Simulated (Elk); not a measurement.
# Te2Pt (Moncheite) (P-3m1) in Elk: equation of state

How stiff is Te2Pt (Moncheite) in PBEsol, and what volume does it want? The cell is scaled to several volumes.

All numbers are computed with Elk 11.2.3 (patched build); they aren't measurements. Logs are shortened: lines on timing, memory, paths and dates and some standing lists are left out, and cuts for length are marked.

### 1 Starting point

Symmetry: P-3m1, No. 164, trigonal system. The conventional cell has a = 4.010 Å, b = 4.010 Å, c = 5.201 Å, α = 90.00°, β = 90.00°, γ = 120.00°. Around Pt (site symmetry -3m) lie 6 Te at 2.66 Å. Te (site symmetry 3m) has 3 Pt at 2.66 Å as nearest neighbours.

### 2 Equation of state, PBEsol, 22.69 Å³/atom (volume scaled by 0.94)

Contents of elk.in:

```
tasks
  0

xctype
  22

rgkmax
  10.0

gmaxvr
  20.0

lmaxapw
  10

lmaxo
  10

nrmtscf
  1.5

nxlo
  2

lorbcnd
  .true.

nempty
  8

epspot
  1e-06

epsengy
  1e-05

maxscl
  120

stype
  3

swidth
  0.001837466

tforce
  .true.

sppath
  './'

avec
  7.42310933836 0.00000000000 0.00000000000
  -3.71155466927 6.42860126213 0.00000000000
  0.00000000000 0.00000000000 9.62782834640

atoms
  2
  'Pt.in'
  1
  0.0000000000 0.0000000000 0.0000000000   0.000 0.000 0.000
  'Te.in'
  2
  0.6666666667 0.3333333333 0.7500000000   0.000 0.000 0.000
  0.3333333333 0.6666666667 0.2500000000   0.000 0.000 0.000

ngridk
  8 8 5
```

Contents of Pt.in:

```
 'Pt'                                       : spsymb
 'platinum'                                 : spname
  -78.0000                                  : spzn
   355605.4401                              : spmass
  0.226455E-06    2.4400    42.0382    700    : rminsp, rmt, rmaxsp, nrmt
  22                                        : nstsp
   1   0   1   2.00000  T                   : nsp, lsp, ksp, occsp, spcore
   2   0   1   2.00000  T
   2   1   1   2.00000  T
   2   1   2   4.00000  T
   3   0   1   2.00000  T
   3   1   1   2.00000  T
   3   1   2   4.00000  T
   3   2   2   4.00000  T
   3   2   3   6.00000  T
   4   0   1   2.00000  T
   4   1   1   2.00000  T
   4   1   2   4.00000  T
   4   2   2   4.00000  T
   4   2   3   6.00000  T
   4   3   3   6.00000  F
   4   3   4   8.00000  F
   5   0   1   2.00000  T
   5   1   1   2.00000  F
   5   1   2   4.00000  F
   5   2   2   4.00000  F
   5   2   3   5.00000  F
   6   0   1   1.00000  F
   1                                        : apword
    0.1500   0  F                           : apwe0, apwdm, apwve
   0                                        : nlx
   7                                        : nlorb
   0   2                                    : lorbl, lorbord
    0.1500   0  F                           : lorbe0, lorbdm, lorbve
    0.1500   1  F
   1   2                                    : lorbl, lorbord
    0.1500   0  F                           : lorbe0, lorbdm, lorbve
    0.1500   1  F
   2   2                                    : lorbl, lorbord
    0.1500   0  F                           : lorbe0, lorbdm, lorbve
    0.1500   1  F
   3   2                                    : lorbl, lorbord
    0.1500   0  F                           : lorbe0, lorbdm, lorbve
    0.1500   1  F
   3   2                                    : lorbl, lorbord
    0.1500   0  F                           : lorbe0, lorbdm, lorbve
   -2.5235   0  T
   1   2                                    : lorbl, lorbord
    0.1500   0  F                           : lorbe0, lorbdm, lorbve
   -1.9151   0  T
   2   2                                    : lorbl, lorbord
    0.1500   0  F                           : lorbe0, lorbdm, lorbve
   -0.2143   0  T
```

Contents of Te.in:

```
 'Te'                                       : spsymb
 'tellurium'                                : spname
  -52.0000                                  : spzn
   232600.5708                              : spmass
  0.277350E-06    2.2600    40.9670    600    : rminsp, rmt, rmaxsp, nrmt
  17                                        : nstsp
   1   0   1   2.00000  T                   : nsp, lsp, ksp, occsp, spcore
   2   0   1   2.00000  T
   2   1   1   2.00000  T
   2   1   2   4.00000  T
   3   0   1   2.00000  T
   3   1   1   2.00000  T
   3   1   2   4.00000  T
   3   2   2   4.00000  T
   3   2   3   6.00000  T
   4   0   1   2.00000  T
   4   1   1   2.00000  T
   4   1   2   4.00000  T
   4   2   2   4.00000  F
   4   2   3   6.00000  F
   5   0   1   2.00000  F
   5   1   1   2.00000  F
   5   1   2   2.00000  F
   1                                        : apword
    0.1500   0  F                           : apwe0, apwdm, apwve
   0                                        : nlx
   5                                        : nlorb
   0   2                                    : lorbl, lorbord
    0.1500   0  F                           : lorbe0, lorbdm, lorbve
    0.1500   1  F
   1   2                                    : lorbl, lorbord
    0.1500   0  F                           : lorbe0, lorbdm, lorbve
    0.1500   1  F
   2   2                                    : lorbl, lorbord
    0.1500   0  F                           : lorbe0, lorbdm, lorbve
    0.1500   1  F
   2   2                                    : lorbl, lorbord
    0.1500   0  F                           : lorbe0, lorbdm, lorbve
   -1.5022   0  T
   0   2                                    : lorbl, lorbord
    0.1500   0  F                           : lorbe0, lorbdm, lorbve
   -0.5594   0  T
```

Potentials or basis: APW+lo converged.

Command:

```bash
$ OMP_NUM_THREADS=8 elk
```

INFO.OUT:

```text
┌─────────────────────────┐
│ Elk code version 11.2.3 │
└─────────────────────────┘

All units are atomic (Hartree, Bohr, etc.)

┌─────────────────────────────────────────────────┐
│ Ground-state run starting from atomic densities │
└─────────────────────────────────────────────────┘

Lattice vectors :
   7.423109338       0.000000000       0.000000000
  -3.711554669       6.428601262       0.000000000
   0.000000000       0.000000000       9.627828346

Reciprocal lattice vectors :
  0.8464357752      0.4886899227      -0.000000000
   0.000000000      0.9773798453       0.000000000
   0.000000000      -0.000000000      0.6526067023

Unit cell volume      :    459.4419911
Brillouin zone volume :   0.5398945204

Muffin-tin inner radius fraction :   0.1000000000E-01

Nuclei treated as point charges

Species : 1 (Pt)
 parameters loaded from : Pt.in
 name : platinum
 nuclear charge    :   -78.00000000
 electronic charge :    78.00000000
 atomic mass :    355605.4401
 muffin-tin radius :    2.440000000
 number of radial points in muffin-tin :   1049
 inner part over the whole radius :   0.9963303937E-02
 number on inner part of muffin-tin    :    758
 approximate nuclear radius :   0.1029052813E-03
 number of mesh points to nuclear radius :    413
 atomic positions (lattice), magnetic fields (Cartesian) :
  1 :   0.00000000  0.00000000  0.00000000    0.00000000  0.00000000  0.00000000

Species : 2 (Te)
 parameters loaded from : Te.in
 name : tellurium
 nuclear charge    :   -52.00000000
 electronic charge :    52.00000000
 atomic mass :    232600.5708
 muffin-tin radius :    2.260000000
 number of radial points in muffin-tin :    897
 inner part over the whole radius :   0.9972940273E-02
 number on inner part of muffin-tin    :    644
 approximate nuclear radius :   0.8944870508E-04
 number of mesh points to nuclear radius :    340
 atomic positions (lattice), magnetic fields (Cartesian) :
  1 :  -0.33333333  0.33333333 -0.25000000    0.00000000  0.00000000  0.00000000
  2 :   0.33333333 -0.33333333  0.25000000    0.00000000  0.00000000  0.00000000

Total number of atoms per unit cell :    3
Total muffin-tin volume :    157.5535356
 ratio of muffin-tin to unit cell volume :   0.3429236741

Spin treatment :
 spin-unpolarised

Number of Bravais lattice symmetries :   24
Number of crystal symmetries         :   12
Crystal has inversion symmetry
Real symmetric eigensolver will be used

k-point grid :      8     8     5
k-point offset :    0.000000000       0.000000000       0.000000000
[... 108 lines left out ...]
 Coulomb                     :     -66793.941450814
 Coulomb potential           :     -54132.650411614
 nuclear-nuclear             :     -2833.8624816028
 electron-nuclear            :     -73841.534037793
 Madelung                    :     -39727.616245007
 xc potential                :     -917.99063728889
 exchange                    :     -686.58409844303
 correlation                 :     -11.770953234593
 electron entropic           :    -0.35731470133322E-03
 total energy                :     -32031.647426699
[... 9 lines left out ...]
Charges :
 core                        :    120.0000000
 valence                     :    62.00000000
 interstitial                :    7.895004128
 muffin-tins (core leakage)
  species : 1 (Pt)
   atom 1                    :    76.18028019     (  0.1139429922E-02)
  species : 2 (Te)
   atom 1                    :    48.96235784     (  0.2761092318E-02)
   atom 2                    :    48.96235784     (  0.2761092318E-02)
 total in muffin-tins        :    174.1049959
 total calculated charge     :    181.9933421
 total charge                :    182.0000000
 error                       :   0.6657912711E-02

RMS change in Kohn-Sham potential (target) :   0.1442804396     (  0.1000000000E-05)
Absolute change in total energy (target)   :   0.7551054627     (  0.1000000000E-04)

[... 15 loops left out; their totals and residuals stand in TOTENERGY.OUT and RMSDVS.OUT ...]

┌──────────────────┐
│ Loop number : 18 │
└──────────────────┘

Energies :
 Fermi                       :     0.38818063292221
 sum of occupied eigenvalues :     -19569.377937932
 electron kinetic            :      35471.032530208
 core electron kinetic       :      34309.782420833
 Coulomb                     :     -66801.879820790
 Coulomb potential           :     -54120.667464226
 nuclear-nuclear             :     -2833.8624816028
 electron-nuclear            :     -73869.166175918
 Madelung                    :     -39741.546088677
 xc potential                :     -919.74300391427
 exchange                    :     -687.03734411951
 correlation                 :     -11.776023932508
 electron entropic           :    -0.52530031297965E-03
 total energy                :     -32029.661183934
[... 9 lines left out ...]
Charges :
 core                        :    120.0000000
 valence                     :    62.00000000
 interstitial                :    7.625968973
 muffin-tins (core leakage)
  species : 1 (Pt)
   atom 1                    :    76.53516722     (  0.1046880694E-02)
  species : 2 (Te)
   atom 1                    :    48.91943190     (  0.2682887398E-02)
   atom 2                    :    48.91943190     (  0.2682887398E-02)
 total in muffin-tins        :    174.3740310
 total calculated charge     :    181.9935912
 total charge                :    182.0000000
 error                       :   0.6408830840E-02

RMS change in Kohn-Sham potential (target) :   0.4873413292E-08 (  0.1000000000E-05)
Absolute change in total energy (target)   :   0.2531884093E-05 (  0.1000000000E-04)

Convergence targets achieved

┌──────────────────┐
│ Loop number : 19 │
└──────────────────┘

Energies :
 Fermi                       :     0.38818063062257
 sum of occupied eigenvalues :     -19569.377938222
 electron kinetic            :      35471.032529807
 core electron kinetic       :      34309.782420581
 Coulomb                     :     -66801.879820661
 Coulomb potential           :     -54120.667464279
 nuclear-nuclear             :     -2833.8624816028
 electron-nuclear            :     -73869.166175604
 Madelung                    :     -39741.546088521
 xc potential                :     -919.74300374949
 exchange                    :     -687.03734411520
 correlation                 :     -11.776023932519
 electron entropic           :    -0.52530031429442E-03
 total energy                :     -32029.661184202
[... 9 lines left out ...]
Charges :
 core                        :    120.0000000
 valence                     :    62.00000000
 interstitial                :    7.625968975
 muffin-tins (core leakage)
  species : 1 (Pt)
   atom 1                    :    76.53516721     (  0.1046880694E-02)
  species : 2 (Te)
   atom 1                    :    48.91943191     (  0.2682887401E-02)
   atom 2                    :    48.91943191     (  0.2682887401E-02)
 total in muffin-tins        :    174.3740310
 total calculated charge     :    181.9935912
 total charge                :    182.0000000
 error                       :   0.6408830847E-02

┌──────────────────────────────┐
│ Self-consistent loop stopped │
└──────────────────────────────┘

Warning : core states of species 1 leak from the muffin-tin :   0.1046880694E-02

Warning : core states of species 2 leak from the muffin-tin :   0.2682887401E-02

Wrote STATE.OUT

Warning : forces can be off the total's slope at a low rgkmax or by a GGA

Forces :
 species :    1 (Pt)
  atom :    1
   Hellmann-Feynman          :     0.00000000    0.00000000   -0.00000000
   IBS                       :    -0.00000000    0.00000000    0.00000000
   total force               :     0.00000000    0.00000000   -0.00000000
   total magnitude           :     0.00000000
 species :    2 (Te)
  atom :    1
   Hellmann-Feynman          :     0.00000000    0.00000000   -0.41190741
   IBS                       :    -0.00000000   -0.00000000    0.38049258
   total force               :    -0.00000000   -0.00000000   -0.03141484
   total magnitude           :     0.03141484
  atom :    2
   Hellmann-Feynman          :    -0.00000000    0.00000000    0.41190741
   IBS                       :     0.00000000    0.00000000   -0.38049258
   total force               :    -0.00000000    0.00000000    0.03141484
   total magnitude           :     0.03141484
```

Run time: 57 s. Hardware: 8 threads of Intel Xeon 6975P-C (Granite Rapids), shared host; peak memory 0.94 GiB.

Results:

| Item | Value |
| --- | --- |
| Free energy | -871571.4818 eV |
| Largest force | 1.615 eV/Å |
| Band gap on the k mesh | none (metal or under the smearing width) |
| Density of states at the Fermi level | 1.82 states/eV per cell |

Caveat: forces of over 1 eV/Å show positions far from the minimum, so gaps and moduli don't describe the material at rest; forces at this basis size can be off by some per cent; some core charge leaks from the spheres.

### 3 Equation of state, PBEsol, 23.18 Å³/atom (volume scaled by 0.96)

elk.in, as its differences from that of step 2:

```diff
@@ -52,5 +52,5 @@
 avec
-  7.42310933836 0.00000000000 0.00000000000
-  -3.71155466927 6.42860126213 0.00000000000
-  0.00000000000 0.00000000000 9.62782834640
+  7.47538647866 0.00000000000 0.00000000000
+  -3.73769323933 6.47387459364 0.00000000000
+  0.00000000000 0.00000000000 9.69563218840
```

Pt.in is that of step 2.

Te.in is that of step 2.

Potentials or basis: APW+lo converged.

Command:

```bash
$ OMP_NUM_THREADS=8 elk
```

Run time: 55 s. Hardware: 8 threads of Intel Xeon 6975P-C (Granite Rapids), shared host; peak memory 0.96 GiB.

The run converged. Its results:

- Free energy: -871571.5850 eV
- Largest force: 1.309 eV/Å
- Band gap on the k mesh: none (metal or under the smearing width)
- Density of states at the Fermi level: 1.77 states/eV per cell

Caveat: forces of over 1 eV/Å show positions far from the minimum, so gaps and moduli don't describe the material at rest; forces at this basis size can be off by some per cent; some core charge leaks from the spheres.

### 4 Equation of state, PBEsol, 23.66 Å³/atom (volume scaled by 0.98)

elk.in, as its differences from that of step 3:

```diff
@@ -52,5 +52,5 @@
 avec
-  7.47538647866 0.00000000000 0.00000000000
-  -3.73769323933 6.47387459364 0.00000000000
-  0.00000000000 0.00000000000 9.69563218840
+  7.52694249740 0.00000000000 0.00000000000
+  -3.76347124870 6.51852341565 0.00000000000
+  0.00000000000 0.00000000000 9.76250073049
```

Pt.in is that of step 3.

Te.in is that of step 3.

Command:

```bash
$ OMP_NUM_THREADS=8 elk
```

It took 58 s on 8 threads of Intel Xeon 6975P-C (Granite Rapids), shared host; peak memory 0.96 GiB.

The run converged. Its results:

```yaml
Free_energy: -871571.6595 eV
Largest_force: 1.029 eV/Å
Band_gap_on_the_k_mesh: none (metal or under the smearing width)
Density_of_states_at_the_Fermi_level: 1.71 states/eV per cell
```

Caveat: forces of over 1 eV/Å show positions far from the minimum, so gaps and moduli don't describe the material at rest; forces at this basis size can be off by some per cent; some core charge leaks from the spheres.

### 5 Equation of state, PBEsol, 24.14 Å³/atom

elk.in, as its differences from that of step 4:

```diff
@@ -52,5 +52,5 @@
 avec
-  7.52694249740 0.00000000000 0.00000000000
-  -3.76347124870 6.51852341565 0.00000000000
-  0.00000000000 0.00000000000 9.76250073049
+  7.57780175975 0.00000000000 0.00000000000
+  -3.78890087987 6.56256882883 0.00000000000
+  0.00000000000 0.00000000000 9.82846557418
```

Pt.in is that of step 4.

Te.in is that of step 4.

Command:

```bash
$ OMP_NUM_THREADS=8 elk
```

It took 59 s on 8 threads of Intel Xeon 6975P-C (Granite Rapids), shared host; peak memory 1 GiB.

The run converged. Its results:

```
Free energy                          : -871571.7086 eV
Largest force                        : 0.772 eV/Å
Band gap on the k mesh               : none (metal or under the smearing width)
Density of states at the Fermi level : 1.65 states/eV per cell
```

Caveat: forces at this basis size can be off by some per cent; some core charge leaks from the spheres.

(Continued in part 2 of 2.)
